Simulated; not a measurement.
CsSn2Br5: a ladder of calculations

Cell of run 1: a computed structure from the Materials Project (it need not be an observed phase), atoms as given.

```cif
data_CsSn2Br5
_symmetry_space_group_name_H-M 'I4/mcm'
_symmetry_Int_Tables_number 140
_cell_length_a 8.5529
_cell_length_b 8.5529
_cell_length_c 15.7716
_cell_angle_alpha 90.000
_cell_angle_beta 90.000
_cell_angle_gamma 90.000
loop_
_atom_site_label
_atom_site_type_symbol
_atom_site_symmetry_multiplicity
_atom_site_Wyckoff_symbol
_atom_site_fract_x
_atom_site_fract_y
_atom_site_fract_z
Cs Cs 4 a 0.0000 0.0000 0.2500
Sn Sn 8 h 0.6851 0.1851 0.0000
Br7 Br 16 l 0.3393 0.8393 0.6264
Br13 Br 4 c 0.0000 0.0000 0.5000
```

One atom of each set is listed; the run and its k-mesh use a cell of 16 atoms with edges of 9.94, 9.94, 9.94 Å.

All runs are DFT with the program (plane waves and PAW, scalar-relativistic unless spin–orbit coupling is named, Γ-centred meshes, Fermi–Dirac smearing where given) in this cell.

Run 1: PBE, atoms as given; 420 eV, 5×5×5 k-points, smearing 0.02 eV.
Run 2: r2SCAN, atoms as given; 500 eV, 5×5×5 k-points, smearing 0.02 eV.
Run 3: PBE, gradients read without the response of the cores, atoms as given; 420 eV, 5×5×5 k-points, smearing 0.02 eV.

Question: What does each run give, and what moves the gradients most?

Answer: 

```json
{"run": "1", "Cs V_zz (η)": "-0.17 (0.00)", "Sn V_zz (η)": "14.60 (0.53)", "Br7 V_zz (η)": "19.53 (0.07)", "Br13 V_zz (η)": "-22.1 (0.00)"}
{"run": "2", "Cs V_zz (η)": "0.15 (0.00)", "Sn V_zz (η)": "15.10 (0.60)", "Br7 V_zz (η)": "20.2 (0.06)", "Br13 V_zz (η)": "-21.1 (0.00)"}
{"run": "3", "Cs V_zz (η)": "-0.17 (0.00)", "Sn V_zz (η)": "13.73 (0.54)", "Br7 V_zz (η)": "18.63 (0.07)", "Br13 V_zz (η)": "-21.2 (0.00)"}
```

V_zz in 10²¹ V/m². Against run 1, the gradient tensors on these sites move by at most 0.95 in run 2 (Br13), 0.92 in run 3 (Br13). Taken one at a time, the functional (r2SCAN with its higher cutoff) moves the tensors on these sites by up to 0.95 (largest principal value of the change, on Br13), the response of the cores by 0.92 (Br13).

Without spin–orbit coupling (the program notes it for Cs and Sn) the gradients can shift by some per cent, and by up to a factor of two, as the program warns. With these PAW files V_zz is typically within 2 to 3 % of all-electron values, but misses above 10 % occur on Sn.

Timing: 3 timed runs behind this (inputs of 16 atoms) needed 50 to 98 s of wall time each, on one thread of Intel Xeon 6975P-C (Granite Rapids). Launch command: `dft run input.yaml --threads 1 --pin off --max-ram 2560MiB --backend cpu --events-out ev --progress --plain --runs-dir out`. The hosts were shared, and the program was a development build.
